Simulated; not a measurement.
Wanted: the native input for a run.

- Task: single point
- Functional: PBEsol
- Potentials or basis: built-in PAW
- Cutoff: 420 eV (not typed: the program's choice for these potentials)
- k mesh: 6 × 6 × 6
- Occupations: fermi-dirac, width 0.05 eV
- Spin: collinear spin, ferromagnetic start
- Starting moments: [1.0, 1.0, 0.0, 0.0, 0.0, 0.0] μB

Crystal: YbAl2.

```
CELL_PARAMETERS angstrom
0.00000 3.98653 3.98653
3.98653 0.00000 3.98653
3.98653 3.98653 0.00000
ATOMIC_POSITIONS crystal
Yb 0.50551 0.49707 0.49370
Yb 0.74775 0.75975 0.74229
Al 0.13117 0.12462 0.12253
Al 0.61725 0.13166 0.12574
Al 0.11733 0.11414 0.63516
Al 0.12641 0.62454 0.12624
```

The cell is a database's computed one.

The cell isn't the ideal one: atoms moved at random, drawn with an rms of 0.05 Å.

One way to write it, as run:

input.yaml

```yaml
crystal:
  lattice:
    - [0.0, 3.986526, 3.986526]
    - [3.986526, 0.0, 3.986526]
    - [3.986526, 3.986526, 0.0]
  atoms:
    - { symbol: Yb, position: [0.505509, 0.497066, 0.493704], spin: 1.0 }
    - { symbol: Yb, position: [0.747751, 0.759751, 0.74229], spin: 1.0 }
    - { symbol: Al, position: [0.131174, 0.124625, 0.122531] }
    - { symbol: Al, position: [0.617247, 0.131661, 0.12574] }
    - { symbol: Al, position: [0.117329, 0.114143, 0.635159] }
    - { symbol: Al, position: [0.126407, 0.624544, 0.126241] }
hamiltonian:
  xc: pbesol
  pseudopotentials: { kind: paw }
magnetization:
  spin_polarized: true
kpoints:
  mp_grid: { grid: [6, 6, 6] }
scf:
  occupations: { method: fermi_dirac, width: 0.05 }
output:
  forces: true
  stress: true
  eigenvalues: true
```

Potentials or basis: built-in PAW.

Command:

```console
$ dft run input.yaml --threads 2 --pin off --max-ram 5632MiB --backend cpu --events-out ev --progress --plain --runs-dir out
```

It gave:

The pressure is -4.2 GPa, the largest force is 0.322 eV/Å and the band gap on the k mesh is none (metal or under the smearing width). The net moment is 0.00 μB per cell and the absolute moment is 0.00 μB per cell.

Caveat: spin-orbit coupling is left out, which moves the levels of the heavy elements; without U or exact exchange the f levels are misplaced, which can shift volumes; the PAW data sets come from PBE, with cores solved anew for the run's functional, which leaves a small shift of forces and pressure; the starting moments weren't kept.

It took 120 s on 2 threads of Arm Neoverse V1, with other jobs on the host, peak memory 0.93 GiB.
